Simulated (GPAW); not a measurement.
# GeSe (Pnma) in GPAW: a series of runs

One crystal, GeSe, is run at these levels: PBE; tasks: single point.

Everything below comes from runs of GPAW 26.7.0. Logs are shortened: lines on timing, memory, paths and dates and some standing lists are left out, and cuts for length are marked. The log counts tension as positive stress, the text compression.

## Step 1: The crystal as given

The structure is orthorhombic, space group Pnma (No. 62). Conventional cell: a = 10.790 Å, b = 3.820 Å, c = 4.380 Å, α = 90.00°, β = 90.00°, γ = 90.00°. Around Se (site symmetry m) lie 3 Ge at 2.54 to 2.58 Å. Ge (site symmetry m) is surrounded by 3 Se at 2.54 to 2.58 Å.

## Step 2: Single point, PBE

run.py reads:

```python
from ase.dft.bandgap import bandgap
from ase.io import read, write
from ase.units import GPa
from gpaw import GPAW, PW

atoms = read('POSCAR')

calc = GPAW(mode=PW(600),
            xc='PBE',
            kpts={'size': (3, 7, 6), 'gamma': True},
            occupations={'name': 'methfessel-paxton', 'order': 0, 'width': 0.012},
            nbands=37,
            convergence={'density': 1e-05, 'energy': 1e-05},
            maxiter=150,
            txt='gpaw.txt')
atoms.calc = calc
energy = atoms.get_potential_energy()
forces = atoms.get_forces()
stress = atoms.get_stress()
calc.write('gs.gpw')
write('result.traj', atoms)
print(f'Energy: {energy:.6f} eV')
print('Forces (eV/A):')
print(forces.round(4))
print('Stress (GPa):', (stress / GPa).round(3))
print('Fermi level:', round(calc.get_fermi_level(), 4), 'eV')
print(f'Gap: {bandgap(calc)[0]:.4f} eV, direct: {bandgap(calc, direct=True)[0]:.4f} eV')
```

POSCAR reads:

```
GeSe
1.0
   10.7900000000      0.0000000000      0.0000000000
    0.0000000000      3.8200000000      0.0000000000
    0.0000000000      0.0000000000      4.3800000000
Se Ge
4 4
Direct
    0.1480000000      0.2500000000      0.5030000000
    0.6480000000      0.2500000000      0.9970000000
    0.3520000000      0.7500000000      0.0030000000
    0.8520000000      0.7500000000      0.4970000000
    0.8790000000      0.2500000000      0.1060000000
    0.3790000000      0.2500000000      0.3940000000
    0.6210000000      0.7500000000      0.6060000000
    0.1210000000      0.7500000000      0.8940000000
```

Potentials or basis: GPAW PAW data sets (gpaw-data 1.2.1), pw.

Command:

```bash
$ OMP_NUM_THREADS=1 python run.py
```

gpaw.txt:

```text
__  _  _
 | _ |_)|_||  |
 |__||  | ||/\| - 26.7.0

Input parameters:
  mode=PW(ecut=600.0),
  convergence={'density': 1e-05, 'energy': 1e-05},
  kpts=MonkhorstPack(size=(3, 7, 6), gamma=True),
  maxiter=150,
  nbands=37,
  occupations=Occupations(name='methfessel-paxton', order=0, width=0.012),
  xc=XC(name='PBE')

Diagonalizing LCAO Hamiltonian
Converting LCAO to pw mode
   .--------------------------.
  /|  Ge                      |
 * |               Se         |
 | |                      Se  |
 | | Se                       |
 | .--------Ge----------------.
 |/                      Ge  /
 *--------------------------*

Atoms  # Å, Bohr magnetons
|   | symbol |        x |        y |        z |    initial magnetic moments |
|---|--------|----------|----------|----------|-----------------------------|
| 0 |     Se | 1.596920 | 0.955000 | 2.203140 | ( 0.0000,  0.0000,  0.0000) |
| 1 |     Se | 6.991920 | 0.955000 | 4.366860 | ( 0.0000,  0.0000,  0.0000) |
| 2 |     Se | 3.798080 | 2.865000 | 0.013140 | ( 0.0000,  0.0000,  0.0000) |
| 3 |     Se | 9.193080 | 2.865000 | 2.176860 | ( 0.0000,  0.0000,  0.0000) |
| 4 |     Ge | 9.484410 | 0.955000 | 0.464280 | ( 0.0000,  0.0000,  0.0000) |
| 5 |     Ge | 4.089410 | 0.955000 | 1.725720 | ( 0.0000,  0.0000,  0.0000) |
| 6 |     Ge | 6.700590 | 2.865000 | 2.654280 | ( 0.0000,  0.0000,  0.0000) |
| 7 |     Ge | 1.305590 | 2.865000 | 3.915720 | ( 0.0000,  0.0000,  0.0000) |

Unit cell  # Å
| periodic |         x |        y |        z |   lengths |    angles |
|----------|-----------|----------|----------|-----------|-----------|
|      yes | 10.790000 | 0.000000 | 0.000000 | 10.790000 | 90.000000 |
|      yes |  0.000000 | 3.820000 | 0.000000 |  3.820000 | 90.000000 |
|      yes |  0.000000 | 0.000000 | 4.380000 |  4.380000 | 90.000000 |

Number of symmetries: 2
Symmetry operations  # r_c * U_cc + t_c -> r_c
|   | kind |            matrix            |
|---|------|------------------------------|
| 0 |  E   |  1, 0, 0,  0, 1, 0,  0, 0, 1 |
| 1 |  i   | -1, 0, 0,  0,-1, 0,  0, 0,-1 |

BZ-sampling:
  Number of BZ points: 126
  Number of IBZ points: 64

  Monkhorst-Pack size: [3, 7, 6]
  Monkhorst-Pack shift: [0.0, 0.0, 0.08333333333333333]

K-points  # in reciprocal-cell coordinates
|     |                                coordinates |     weight |
|-----|--------------------------------------------|------------|
|   0 | (  0.00000000,   0.00000000,   0.00000000) | 0.00793651 |
|   1 | (  0.00000000,   0.00000000,   0.16666667) | 0.01587302 |
|   2 | (  0.00000000,   0.00000000,   0.33333333) | 0.01587302 |
|   3 | (  0.00000000,   0.00000000,   0.50000000) | 0.00793651 |
|   4 | (  0.00000000,   0.14285714,  -0.33333333) | 0.01587302 |
|   5 | (  0.00000000,   0.14285714,  -0.16666667) | 0.01587302 |
|   6 | (  0.00000000,   0.14285714,   0.00000000) | 0.01587302 |
|   7 | (  0.00000000,   0.14285714,   0.16666667) | 0.01587302 |
|   8 | (  0.00000000,   0.14285714,   0.33333333) | 0.01587302 |
|   9 | (  0.00000000,   0.14285714,   0.50000000) | 0.01587302 |
| ... |                                            |            |
|  63 | (  0.33333333,   0.42857143,   0.50000000) | 0.01587302 |

Plane wave coefficients: 6065
Cutoff: 600.0 eV

Spin-components: 1 (collinear spins)
Bands:           37
Projectors:      40
Spin-degeneracy: 2
Datatype:        complex128

Parallelization:
  kpt:    1
  domain: 1
  band:   1

Density:
  Valence electrons: 40.0
  Components: 1
  Grid points: [63 24 25]
  Charge: 0.0  # |e|

Potential:
  Grid points: [63 24 25]

species:
  Se:
    name:    Selenium
    Z:       34.0
    valence: 6
    core:    28
    charge:  0.0  # [|e|]
    compensation charges:
      type: gauss
      rc: 0.27  # [Å]
      lmax: 2
    cutoffs:
      filter: 1.77  # [Å]
      core: 2.67  # [Å]
    projectors
    | kind |    occ | energy [eV] | rcut [Å] |
    |------|--------|-------------|----------|
    |   4s |  2.000 |     -17.277 |    0.847 |
    |   4p |  4.000 |      -6.512 |    1.005 |
    |    s |        |       9.935 |    0.847 |
    |    p |        |      20.699 |    1.005 |
    |    d |        |       0.000 |    0.847 |

    Using partial waves for Se as LCAO basis

  Ge:
    name:    Germanium
    Z:       32.0
    valence: 4
    core:    28
    charge:  0.0  # [|e|]
    compensation charges:
      type: gauss
      rc: 0.32  # [Å]
      lmax: 2
    cutoffs:
      filter: 1.77  # [Å]
      core: 3.42  # [Å]
    projectors
    | kind |    occ | energy [eV] | rcut [Å] |
    |------|--------|-------------|----------|
    |   4s |  2.000 |     -11.726 |    1.005 |
    |   4p |  2.000 |      -3.896 |    1.005 |
    |    s |        |      15.485 |    1.005 |
    |    p |        |      23.315 |    1.005 |
    |    d |        |       0.000 |    1.005 |

    Using partial waves for Ge as LCAO basis

Reference energy: -492804.679932  # eV

eigensolver:
  PPCG
  Converge bands: occupied
  niter=2

density mixing:
  MSR1-Mixer
  Pratt-step length: 0.05
  Maximum mixing coefficient: 0.75
  Old densities: 10
  SVD Regularization: 0.005
  Good broyden scale: 1.0
  Trust region scale: 1.0
  Backstep threshold: 4.0
  History deletion threshold: 6.0
  Fourier metric: weight=20.0, sigma=0.015

occupation numbers:
  Methfessel-Paxton:
    width: 0.0120  # eV
    order: 0

poisson solver:
  ecut: 4800.0  # eV

xc functional:
  name: PBE with 2 nearest neighbor stencil

convergence criteria:
[... 6 lines left out ...]
|iter     | |      energy | eigst |  dens |
|---------|-|-------------|-------|-------|
|iter:   1| |  -33.935975 | +0.04 |       |
|iter:   2| |  -33.981583 | -2.12 | -1.11 |
|iter:   3| |  -33.783802 | -2.48 | -1.15 |
|iter:   4| |  -33.758271 | -2.93 | -1.61 |
|iter:   5| |  -33.755388 | -3.78 | -2.09 |
|iter:   6| |  -33.752592 | -4.48 | -2.41 |
|iter:   7| |  -33.751991 | -5.21 | -2.66 |
|iter:   8| |  -33.752001 | -6.46 | -3.32 |
|iter:   9| |  -33.752002c| -7.68c| -3.87 |
|iter:  10| |  -33.752002c| -7.79c| -4.50 |
|iter:  11| |  -33.752002c| -8.66c| -5.27c|

Converged in 11 steps
Energy contributions relative to reference atoms: (reference = -492804.679932)

Energy contributions:
  Kinetic:          65.648486
  Coulomb:         -63.701869
  Zero:             -0.070229
  External:          0.000000
  Xc:              -35.628390
  Entropy:          -0.000000
  Spinorbit:         0.000000
  ----------------------------
  Free energy:     -33.752002
  Extrapolated:    -33.752002

dipole moment: (0.001499, 0.000531, 0.000608)  # |e|*Ang

Fermi level: 6.658
Eigenvalues  # (at kpt = [0.000, 0.000, 0.000])
| band index |      eig [eV] | occ [0-2] |
|------------|---------------|-----------|
|          0 |        -8.520 |     2.000 |
|        ... |               |           |
|         12 |         2.698 |     2.000 |
|         13 |         3.158 |     2.000 |
|         14 |         4.066 |     2.000 |
|         15 |         4.249 |     2.000 |
|         16 |         4.780 |     2.000 |
|         17 |         5.029 |     2.000 |
[... 8 lines left out ...]
|         26 |         9.608 |     0.000 |
|         27 |        10.395 |     0.000 |
|        ... |               |           |
|         36 |        13.868 |     0.000 |

Gap: 0.627 eV
Transition (v -> c):
  (s=0, k=2, n=19, [0.00, 0.00, 0.33]) -> (s=0, k=0, n=20, [0.00, 0.00, 0.00])
Direct/indirect transitions are different
Direct gap: 0.723 eV
Transition at: (s=0, k=0, n=19, [0.00, 0.00, 0.00])

Forces  # eV/Ang
|        x |        y |        z |
|----------|----------|----------|
| -0.26247 | -0.00000 | -0.04134 |  # Se   0
| -0.26246 |  0.00000 |  0.04135 |  # Se   1
|  0.26246 | -0.00000 | -0.04135 |  # Se   2
|  0.26247 |  0.00000 |  0.04134 |  # Se   3
|  0.21813 | -0.00000 | -0.04180 |  # Ge   4
|  0.21813 |  0.00000 |  0.04181 |  # Ge   5
| -0.21813 | -0.00000 | -0.04181 |  # Ge   6
| -0.21813 |  0.00000 |  0.04180 |  # Ge   7

Stress tensor  # eV/Ang^3
|         x |         y |         z |
|-----------|-----------|-----------|
| -0.023727 | -0.000000 |  0.000000 |
| -0.000000 | -0.019322 |  0.000000 |
|  0.000000 |  0.000000 | -0.015624 |

# Writing to gs.gpw (mode='')
```

Wall time 3.8 min (1 thread of Arm Neoverse V2, shared host); peak memory 0.53 GiB.

What came out:

- Free energy: -33.7520 eV
- Pressure: 3.1 GPa
- Largest force: 0.266 eV/Å
- Band gap on the k mesh: 0.63 eV, indirect (least direct gap 0.72 eV)

Forces on the atoms (eV/Å):
```
Se  -0.262  0.000 -0.041
Se  -0.262  0.000  0.041
Se   0.262  0.000 -0.041
Se   0.262  0.000  0.041
Ge   0.218  0.000 -0.042
Ge   0.218  0.000  0.042
Ge  -0.218  0.000 -0.042
Ge  -0.218  0.000  0.042
```

Caveat: an odd mesh through Γ misses points on the zone boundary, where band edges often lie.

## Step 3: Single point, PBE

Changes to run.py since step 2:

```diff
@@ -5,3 +5,3 @@
 
-atoms = read('POSCAR')
+atoms = read('GeSe.xyz')
 
@@ -10,3 +10,3 @@
             kpts={'size': (3, 7, 6), 'gamma': True},
-            occupations={'name': 'methfessel-paxton', 'order': 0, 'width': 0.012},
+            occupations={'name': 'methfessel-paxton', 'order': 0, 'width': 0.014},
             nbands=37,
```

GeSe.xyz reads:

```xyz
8
Lattice="10.7900000000 0.0000000000 0.0000000000 0.0000000000 3.8200000000 0.0000000000 0.0000000000 0.0000000000 4.3800000000" Properties=species:S:1:pos:R:3 pbc="T T T"
Se     1.5969200000      0.9550000000      2.2031400000
Se     6.9919200000      0.9550000000      4.3668600000
Se     3.7980800000      2.8650000000      0.0131400000
Se     9.1930800000      2.8650000000      2.1768600000
Ge     9.4844100000      0.9550000000      0.4642800000
Ge     4.0894100000      0.9550000000      1.7257200000
Ge     6.7005900000      2.8650000000      2.6542800000
Ge     1.3055900000      2.8650000000      3.9157200000
```

Potentials or basis: GPAW PAW data sets (gpaw-data 1.2.1), pw.

Command:

```bash
$ OMP_NUM_THREADS=1 python run.py
```

Wall time 3.7 min (1 thread of Arm Neoverse V2, shared host); peak memory 0.53 GiB.

It converged, with:

* Free energy: -33.7520 eV
* Pressure: 3.1 GPa
* Largest force: 0.266 eV/Å
* Band gap on the k mesh: 0.63 eV, indirect (least direct gap 0.72 eV)

Forces in eV/Å, atoms in the order of the input:
```
Se  -0.262  0.000 -0.041
Se  -0.262  0.000  0.041
Se   0.262  0.000 -0.041
Se   0.262  0.000  0.041
Ge   0.218  0.000 -0.042
Ge   0.218  0.000  0.042
Ge  -0.218  0.000 -0.042
Ge  -0.218  0.000  0.042
```

Stress tensor (GPa, compression positive):
```
3.80 0.00 0.00
0.00 3.10 0.00
0.00 0.00 2.50
```

Levels at points of the mesh, in eV from the valence-band top:
```tsv
k point	band 18	band 19	band 20	band 21	band 22	band 23
(0.00, 0.00, 0.00)	-1.11	-0.83	-0.10	0.63	2.63	2.72
(0.00, 0.00, 0.50)	-1.02	-0.40	-0.40	1.33	1.33	2.09
```

Caveat: an odd mesh through Γ misses points on the zone boundary, where band edges often lie.

## Step 4: Single point, PBE

Changes to run.py since step 3:

```diff
@@ -5,3 +5,3 @@
 
-atoms = read('GeSe.xyz')
+atoms = read('POSCAR')
 
@@ -10,3 +10,3 @@
             kpts={'size': (3, 7, 6), 'gamma': True},
-            occupations={'name': 'methfessel-paxton', 'order': 0, 'width': 0.014},
+            occupations={'name': 'methfessel-paxton', 'order': 0, 'width': 0.011},
             nbands=37,
```

POSCAR is that of step 2.

Command:

```bash
$ OMP_NUM_THREADS=1 python run.py
```

It took 7.4 min on 1 thread of Arm Neoverse N1, shared host; peak memory 0.53 GiB.

The run converged. Its results:

* Free energy: -33.7520 eV
* Pressure: 3.1 GPa
* Largest force: 0.266 eV/Å
* Band gap on the k mesh: 0.63 eV, indirect (least direct gap 0.72 eV)

Forces on the atoms (eV/Å):
```
Se  -0.262  0.000 -0.041
Se  -0.262  0.000  0.041
Se   0.262  0.000 -0.041
Se   0.262  0.000  0.041
Ge   0.218  0.000 -0.042
Ge   0.218  0.000  0.042
Ge  -0.218  0.000 -0.042
Ge  -0.218  0.000  0.042
```

Stress tensor (GPa, compression positive):
```
3.80 0.00 0.00
0.00 3.10 0.00
0.00 0.00 2.50
```

Levels at points of the mesh, in eV from the valence-band top:
| k point | band 17 | band 18 | band 19 | band 20 | band 21 | band 22 | band 23 | band 24 |
| --- | --- | --- | --- | --- | --- | --- | --- | --- |
| (0.00, 0.00, 0.00) | -1.36 | -1.11 | -0.83 | -0.10 | 0.63 | 2.63 | 2.72 | 2.74 |
| (0.00, 0.00, 0.50) | -1.02 | -1.02 | -0.40 | -0.40 | 1.33 | 1.33 | 2.09 | 2.09 |

Caveat: an odd mesh through Γ misses points on the zone boundary, where band edges often lie.

## Step 5: The runs side by side

```csv
smearing,gap on the mesh (eV),pressure (GPa),largest force (eV/Å)
gaussian 0.012 eV,0.63,3.1,0.27
gaussian 0.014 eV,0.63,3.1,0.27
gaussian 0.011 eV,0.63,3.1,0.27
```

Alike in all rows: task single point; level PBE; potentials or basis GPAW PAW data sets (gpaw-data 1.2.1), pw; no spin polarisation; cell as given; k mesh 3 × 7 × 6; cutoff (eV) 600.

On the cell as given the gap runs from 0.63 eV (PBE) to 0.63 eV (PBE).

Caveats: an odd mesh through Γ misses points on the zone boundary, where band edges often lie.

Total energies depend on the potentials used, so only differences within one code and one set of settings carry meaning.
